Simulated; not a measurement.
Fe2O3 (Hematite):

```
Fe O
1.0
     2.51900    1.45435    4.59067
    -2.51900    1.45435    4.59067
     0.00000   -2.90869    4.59067
Fe O
4 6
Direct
  0.35530 0.35530 0.35530
  0.14470 0.14470 0.14470
  0.64470 0.64470 0.64470
  0.85530 0.85530 0.85530
  0.55590 0.25000 0.94410
  0.25000 0.94410 0.55590
  0.94410 0.55590 0.25000
  0.44410 0.75000 0.05590
  0.75000 0.05590 0.44410
  0.05590 0.44410 0.75000
```

Base run:

| Quantity | Value |
| --- | --- |
| Program | unnamed code |
| Functional | PBE |
| Potentials or basis | built-in PAW |
| Cutoff | 420 eV (not typed: the program's choice for these potentials) |
| k mesh | 7 × 7 × 7 |
| Occupations | fermi-dirac, width 0.05 eV |
| Spin | no spin polarisation |

Its results: band gap on the k mesh none (metal or under the smearing width); pressure -27.1 GPa; largest force 0.578 eV/Å.

Question: The run is repeated on the same cell with these changes: spin from no spin polarisation to collinear spin, antiferromagnetic start. What comes out?

Answer: Band gap on the k mesh 0.57 eV, indirect (least direct gap 0.59 eV); pressure -1.3 GPa; net moment 0.00 μB per cell; site moments Fe +3.35, -3.35; O +0.00 μB; largest force 0.235 eV/Å.

Caveats: semilocal functionals often make such compounds metallic where correlation or magnetic order opens a gap, which also shifts bond lengths (some runs); odd divisions of the mesh miss points on the zone boundary, where band edges often lie, so the gap on the mesh can be too wide (some runs).

A k mesh can miss the band edges.

Of two timed runs behind this (PBE single point; inputs of 10 atoms), the shorter took 3.9 s of wall time and the longer 19 s, on 4 threads of Intel Xeon Platinum 8259CL (Skylake/Cascade Lake). Launch command: `dft run input.yaml --threads 4 --pin off --max-ram 11264MiB --backend cpu --events-out ev --progress --plain --runs-dir out`. The hosts were shared, so the times are rough. The program was a development build.
